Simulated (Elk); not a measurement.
## SnS under changes of volume

One of the cells (34.810 Å³/atom); the others are scaled copies at fixed shape and fractional positions:

```
Sn S
1.0
     0.00000    3.26514    3.26514
     3.26514    0.00000    3.26514
     3.26514    3.26514    0.00000
Sn S
1 1
Direct
  0.00000 0.00000 0.00000
  0.25000 0.25000 0.25000
```

Measurements of this composition are mostly on another form, of space group No. 62.

| Quantity | Value |
| --- | --- |
| Program | Elk 11.2.3 (patched build) |
| Functional | PBEsol |
| Potentials or basis | APW+lo converged |
| rgkmax | 10 |
| k mesh | 7 × 7 × 7 |
| Occupations | fermi-dirac, width 0.05 eV |
| Spin | no spin polarisation |

| volume (Å³/atom) | energy over the lowest point (meV/atom) | gap on the mesh (eV) |
| --- | --- | --- |
| 32.722 | 0.07 | 0.12 |
| 33.418 | 0.00 | 0.19 |
| 34.114 | 3.16 | 0.26 |
| 34.810 | 9.33 | 0.32 |
| 35.506 | ? | ? |
| 36.203 | 29.69 | 0.43 |
| 36.899 | 43.37 | 0.48 |

Question: What does the run at 35.506 Å³/atom give?

Answer: Energy over the lowest point 18.26 meV/atom; gap on the mesh 0.38 eV.

Worked out: A Birch-Murnaghan fit of order 3 (a polynomial in V^(-2/3)) to the other rows has its minimum at 33.09 Å³/atom with B0 = V·E''(V) = 37 GPa and B' = 3.3. It gives 18.25 meV/atom at 35.506 Å³/atom, against the run's 18.26. A straight line through the other rows of the gap, of slope 2.98 eV per unit of ln V, gives 0.37 eV, against the run's 0.38.

Energies are extrapolated to zero smearing.

Caveats: spin-orbit coupling is left out, which moves the levels of the heavy elements; an odd mesh through Γ misses points on the zone boundary, where band edges often lie.

Cost: 7 timed runs behind this (PBEsol equation of state; inputs of 2 atoms) needed 2.2 to 2.8 min of wall time each (median 2.6 min), on 2 threads of Arm Neoverse V2. Launch command: `OMP_NUM_THREADS=2 elk`. The hosts were shared with other jobs.
